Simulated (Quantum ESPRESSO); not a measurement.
**MnI2: equation of state with LDA**

Crystal: MnI2.

```
CELL_PARAMETERS angstrom
4.16000 0.00000 0.00000
-2.08000 3.60267 0.00000
0.00000 0.00000 6.82000
ATOMIC_POSITIONS crystal
I 0.66667 0.33333 0.75000
I 0.33333 0.66667 0.25000
Mn 0.00000 0.00000 0.00000
```

- Program: Quantum ESPRESSO 7.5
- Task: equation of state
- Functional: LDA
- Potentials or basis: GBRV 1.5 LDA
- Cutoff: 612 eV
- Density cutoff: 4898 eV
- k mesh: 7 × 7 × 4
- Occupations: fermi-dirac, width 0.05 eV
- Spin: collinear spin, ferromagnetic start
- Starting moments: [0.0, 0.0, 4.0] μB

```json
{"Equilibrium volume": "30.12 Å³/atom (rough: see the caveat)", "Bulk modulus at fixed shape and positions": "43 GPa (rough)"}
```

Energy against volume, from the lowest point:
```csv
volume (Å³/atom),energy (meV/atom)
32.026,0.00
32.708,11.12
33.389,24.79
34.071,40.69
34.752,58.56
35.433,78.14
36.115,99.24
```

All runs of the series together: 7.7 min on 2 threads of Arm Neoverse V1, with other jobs on the host.

Caveat: the minimum lies near or beyond the end of the volumes run; the cell was scaled at fixed shape and fractional positions, which overstates the stiffness of a crystal with free parameters, most of all of layers and chains. The run has no spin-orbit coupling, so splittings on I are missing.
